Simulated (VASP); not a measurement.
The system is ScGa3.

```
CELL_PARAMETERS angstrom
4.09500 0.00000 0.00000
0.00000 4.09500 0.00000
0.00000 0.00000 4.09500
ATOMIC_POSITIONS crystal
Ga 0.50000 0.50000 0.00000
Ga 0.50000 0.00000 0.50000
Ga 0.00000 0.50000 0.50000
Sc 0.00000 0.00000 0.00000
```

* Program: VASP 6.6.1
* Task: relaxation of cell and atoms
* Functional: RPBE
* Dispersion: D3(BJ)
* Potentials or basis: VASP PAW PBE potentials, release 64 (Ga_d, Sc_sv)
* Cutoff: 600 eV
* k mesh: 7 × 7 × 7
* Occupations: fermi-dirac, width 0.05 eV
* Spin: no spin polarisation

At the start: pressure -19.8 GPa; volume 17.17 Å³/atom.

Q: Where does the relaxation end?

A: Over 6 steps the energy falls by 252.7 meV/atom and the volume is 13.81 Å³/atom (-19.5 %); space group Pm-3m (No. 221, to 0.05 Å).

The path:
```tsv
step	energy change (eV)	largest force (eV/Å)	pressure (GPa)	volume (Å³)
1	0.0000	0.0000	-19.82	68.67
2	-0.6944	0.0000	19.97	49.65
3	-1.0107	0.0000	-0.24	55.34
4	-1.0106	0.0000	0.41	55.09
5	-1.0107	0.0000	-0.28	55.36
6	-1.0108	0.0000	0.01	55.24
```

Final structure:
```xyz
4
Lattice="3.8086 0.0000 0.0000 0.0000 3.8086 0.0000 0.0000 0.0000 3.8086" Properties=species:S:1:pos:R:3 pbc="T T T"
Ga    1.9043    1.9043    0.0000
Ga    1.9043    0.0000    1.9043
Ga    0.0000    1.9043    1.9043
Sc    0.0000    0.0000    0.0000
```

Caveat: the volume moved by over 15 % at a fixed basis, so the end points are rough; the PAW data sets were made with another functional, which shifts forces and pressure a little; the volume moved by -20 % from the deposited cell, more than functionals usually miss; pairwise dispersion overbinds metals, which lowers pressure and volume.

Run time: the RPBE+D3(BJ) cell relaxation behind this (4 atoms in its input) took 2.5 min of wall time on one MPI rank of AMD EPYC 9R45 (Zen 5). Launch command: `mpirun -np 1 vasp_std > vasp.out`. The host was shared with other jobs.
